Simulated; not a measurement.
Space group Pnnm (No. 58). a = 6.023 Å, b = 6.307 Å, c = 4.047 Å, α = 90.00°, β = 90.00°, γ = 90.00°
```csv
atom,site,symmetry,x,y,z
Ca,2a,..2/m,0.0000,0.0000,0.0000
Cl,4g,..m,0.2578,0.3460,0.0000
```

Equation of state of this CaCl2 structure (not necessarily the ground state), with shape and atoms relaxed at each volume where symmetry leaves them free. Level of theory: DFT LDA, scalar-relativistic, plane waves, PAW.

Settings: cutoff 420 eV, Γ-centred mesh 4×4×6 on the computed 6-atom cell, Gaussian smearing of 0.02 eV; no spin polarisation.

```csv
V (Å³/atom),E − E(largest V) (meV/atom),P (GPa),gap on mesh (eV)
22.549,-12.62,1.26,4.42
23.317,7.06,3.94,4.97
24.086,-7.81,2.34,5.04
24.855,-15.78,1.01,5.10
25.624,-18.18,0.00,5.18
26.392,-16.24,-0.78,5.22
27.161,-11.24,-1.28,5.10
28.186,0.00,-2.31,5.06
```

Task: Does one Birch–Murnaghan curve describe these points?

Result: Not well: the fit leaves 4.42 meV/atom rms, which suggests a change of structure or state along the series.

The gaps are read on the mesh, which can miss the band edges, so they can be too wide.

Wall-clock times with 6 atoms in the input, where recorded: LDA cell relaxation, 25 s; LDA fixed-volume relaxation (7 runs), 39 s to 3.1 min each. They ran on one thread of Arm Neoverse V1. The times give a sense of scale, and aren't a controlled comparison. The hosts were shared, so the times are rough. The program was a development build.
